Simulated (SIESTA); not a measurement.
Runs of SIESTA 5.4.2 on Mn. It takes space group P6_3/mmc (No. 194, hexagonal). Conventional cell: a = 2.484 Å, b = 2.484 Å, c = 4.026 Å, α = 90.00°, β = 90.00°, γ = 120.00°. Mn (site symmetry -6m2) has 12 Mn at 2.47 to 2.48 Å as nearest neighbours. This isn't the form of Mn at room conditions, which is a 58-atom cubic cell.

```tsv
fixed moment (μB)	pressure (GPa)	moment (μB)
8.0	105.3	8.00
2.0	(a)	2.00
4.0	27.8	4.00
6.0	60.1	6.00
10.0	176.8	10.00
```

Alike in all rows: task single point; level PBE; potentials or basis PseudoDojo 0.4 standard (PBE files), DZP (energy shift 0.003 Ry; two zetas on semicore shells); spin collinear, ferromagnetic start; cell as given; k mesh 12 × 12 × 7; smearing fermi-dirac 0.05 eV; grid cutoff 800 Ry; energy shift 0.003 Ry.

Fill in the values left out.

(a) 6.6.

Caveats: short orbitals over semicore shells can move pressures by several GPa; the basis of atomic orbitals isn't converged, which shifts pressures, moduli and gaps; the total moment is fixed, so each spin has its own Fermi level; the moment is held away from its start (some runs); the pressure on the cell as given is tens of GPa (some runs).

Time and hardware: 5 timed runs behind this (PBE single point; inputs of 2 atoms) took 77 s to 1.8 min of wall time each (median 84 s), on one thread of AMD EPYC 9R45 (Zen 5). The hosts were shared, so the times are rough.
